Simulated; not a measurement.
Space group P-3m1 (No. 164). a = 4.024 Å, b = 4.024 Å, c = 4.971 Å, α = 90.00°, β = 90.00°, γ = 120.00°
```json
{"atom": "Al", "site": "2d", "symmetry": "3m.", "x": "0.3333", "y": "0.6667", "z": "0.1932"}
{"atom": "Ni", "site": "2d", "symmetry": "3m.", "x": "0.3333", "y": "0.6667", "z": "0.6891"}
{"atom": "Ni", "site": "1b", "symmetry": "-3m.", "x": "0.0000", "y": "0.0000", "z": "0.5000"}
{"atom": "Ni", "site": "1a", "symmetry": "-3m.", "x": "0.0000", "y": "0.0000", "z": "0.0000"}
```

Equation of state of this AlNi₂ structure (not necessarily the ground state), with shape and atoms relaxed at each volume where symmetry leaves them free. It has no gap at any of these volumes. Computed with DFT PBE, scalar-relativistic, plane waves, PAW.

Settings: cutoff 420 eV, Γ-centred mesh 12×12×8 on the computed 6-atom cell, Gaussian smearing of 0.10 eV; no spin polarisation.

| V (Å³/atom) | E − E(largest V) (meV/atom) | P (GPa) |
| --- | --- | --- |
| 10.225 | 60.82 | 29.19 |
| 10.574 | 7.65 | 19.98 |
| 10.922 | -27.06 | 12.18 |
| 11.271 | -46.15 | 5.59 |
| 11.619 | -52.03 | 0.01 |
| 11.968 | -46.71 | -4.72 |
| 12.316 | -31.93 | -8.72 |
| 12.781 | 0.00 | -13.10 |

Question: Fit a third-order Birch–Murnaghan equation to E(V).

Answer: V0 = 11.62 Å³/atom, B0 = 171 GPa, B0' = 4.5.

Wall times with 6 atoms in the input, where recorded: PBE fixed-volume relaxation (7 runs), 60 to 79 s each; PBE cell relaxation, 2.1 min. They ran on one thread of AMD EPYC 7R43 (Zen 3). Each time covers all that its run computed. The hosts were shared, and the program was a development build.
